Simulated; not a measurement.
Runs of the program on Mg2Ge. The structure is cubic, space group Fm-3m (No. 225). Conventional cell: a = 6.378 Å, b = 6.378 Å, c = 6.378 Å, α = 90.00°, β = 90.00°, γ = 90.00°. Ge (site symmetry m-3m) has 8 Mg at 2.76 Å as nearest neighbours. Mg (site symmetry -43m) is surrounded by 4 Ge at 2.76 Å.

```csv
level,gap on the mesh (eV),pressure (GPa),relaxed volume (Å³/atom)
revPBE+D4,(a),0.0,21.41
BLYP+D3(BJ),0.53,0.0,20.24
revPBE+D3(BJ),0.26,0.0,20.68
BLYP+D4,(b),0.0,(c)
RPBE+D4,0.30,0.0,21.41
```

Alike in all rows: task relaxation of cell and atoms; potentials or basis built-in PAW; no spin polarisation; cell relaxed; k mesh 7 × 7 × 7; cutoff (eV) 420; smearing fermi-dirac 0.05 eV.

Question: Fill in the values left out.

Answer: (a) 0.29; (b) 0.56; (c) 21.20.

Caveats: odd divisions of the mesh miss points on the zone boundary, where band edges often lie, so the gap on the mesh can be too wide; the plane-wave basis is chosen anew once the cell has moved, so the energies of steps on either side of that aren't comparable; the PAW data sets come from PBE, with cores solved anew for the run's functional, which leaves a small shift of forces and pressure.

A k mesh can miss the band edges, and the runs leave out spin-orbit coupling on Ge.

Runs at the PBE level aren't shown here.

Wall times with 3 atoms in the input: revPBE+D3(BJ) cell relaxation, 5 s; BLYP+D3(BJ) cell relaxation, 5.4 s; BLYP+D4 cell relaxation, 6.8 s; RPBE+D4 cell relaxation, 7.3 s; revPBE+D4 cell relaxation, 7.4 s. They ran on one thread of Intel Xeon at 2.3 GHz. The times give a sense of scale, and aren't a controlled comparison. The hosts were shared, and the program was a development build.
